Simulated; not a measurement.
Wanted: the native input for a run.

```yaml
Task: single point
Functional: PBEsol
Potentials_or_basis: built-in PAW
Cutoff: "420 eV (not typed: the program's choice for these potentials)"
k_mesh: 7 × 7 × 5
Occupations: fermi-dirac, width 0.05 eV
Spin: no spin polarisation
```

The system is BiPd (Sobolevskite).

```xyz
4
Lattice="4.2300 0.0000 0.0000 -2.1150 3.6633 0.0000 0.0000 0.0000 5.6900" Properties=species:S:1:pos:R:3 pbc="T T T"
Bi    2.1364    1.2258    4.2846
Bi    0.0195    2.4272    1.4607
Pd    0.0012   -0.0254    2.8080
Pd   -0.0338    0.0382    0.0317
```

The cell isn't the ideal one: atoms moved at random, drawn with an rms of 0.05 Å.

The input as run:

input.yaml

```yaml
crystal:
  lattice:
    - [4.23, 0.0, 0.0]
    - [-2.115, 3.663287458, 0.0]
    - [0.0, 0.0, 5.69]
  atoms:
    - { symbol: Bi, position: [0.672371, 0.334628, 0.753002] }
    - { symbol: Bi, position: [0.335906, 0.662571, 0.25671] }
    - { symbol: Pd, position: [-0.003192, -0.00693, 0.49349] }
    - { symbol: Pd, position: [-0.002783, 0.010419, 0.005568] }
hamiltonian:
  xc: pbesol
  pseudopotentials: { kind: paw }
kpoints:
  mp_grid: { grid: [7, 7, 5] }
scf:
  occupations: { method: fermi_dirac, width: 0.05 }
output:
  forces: true
  stress: true
  eigenvalues: true
  write_density: true
  write_potential: true
  elf: true
  volumetric_format: npy
```

Potentials or basis: built-in PAW.

Command:

```sh
$ dft run input.yaml --threads 2 --pin off --max-ram 5632MiB --backend cpu --events-out ev --progress --plain --runs-dir out
```

It gave:

| Property | Result |
| --- | --- |
| Pressure | 0.7 GPa |
| Largest force | 0.553 eV/Å |
| Band gap on the k mesh | none (metal or under the smearing width) |

Caveat: spin-orbit coupling is left out, which moves the levels of the heavy elements; the PAW data sets come from PBE, with cores solved anew for the run's functional, which leaves a small shift of forces and pressure.

Wall time 32 s on 2 threads of Arm Neoverse V1, with other jobs on the host, peak memory 0.56 GiB.
